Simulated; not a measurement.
Method: DFT PBE, scalar-relativistic, plane waves, PAW. All cells share a 420 eV cutoff and Γ-centred k meshes spaced about 0.3 Å⁻¹ or finer (0.25 for metals, 2π included). Collinear spin in cells that started with moments and kept them past the coarse steps, no spin elsewhere.

Temperature and zero-point effects are left out. All come from trial cells, and lower structures may exist.

Question: Order these relaxed structures of MnHg by energy, lowest first, with the energy over the lowest of them.
A.

```xyz
2
Lattice="3.1473 0.0000 0.0000 -1.5736 2.7256 0.0000 0.0000 0.0000 4.4506" Properties=species:S:1:pos:R:3 pbc="T T T"
Mn    1.5736    0.9085    2.2253
Hg    0.0000    1.8171    0.0000
```

B.

```xyz
2
Lattice="3.3020 0.0000 0.0000 0.0000 3.3020 0.0000 0.0000 0.0000 3.3619" Properties=species:S:1:pos:R:3 pbc="T T T"
Mn    1.6510    1.6510    1.6809
Hg    0.0000    0.0000    0.0000
```

Answer: B (0 meV/atom), A (77 meV/atom). Forms: B tetragonally distorted caesium chloride type, P4/mmm, moments up to 3.9 μB; A Mn and Hg ordered on hcp sites, P-6m2, moments up to 3.9 μB. Counting all near atoms (those within 1.25 times the shortest distance at each site; a plus sign parts nearer from farther groups): B has Mn 8+6, Hg 8+6; A has Mn 12, Hg 12. Even the lowest lies +0.35 eV/atom against the elements.

Spin–orbit coupling, which can matter for Hg, is left out. Another magnetic order may lie lower. Cells relaxed within their symmetry can be saddle points. The P4/mmm cell has the structure into which a cell as deposited in COD relaxes. Some candidate types were left out of the draw beforehand, so a known form may be missing.

Timing: 6 of the runs behind this (PBE cell relaxation; inputs of 2 atoms) took 22 s to 5 min of wall time each (median 2 min), on one thread of Arm Neoverse V2. Launch command: `dft run input.yaml --threads 1 --pin off --max-ram 2560MiB --backend cpu --events-out ev --progress --plain --runs-dir out`. The hosts were shared, and the program was a development build.
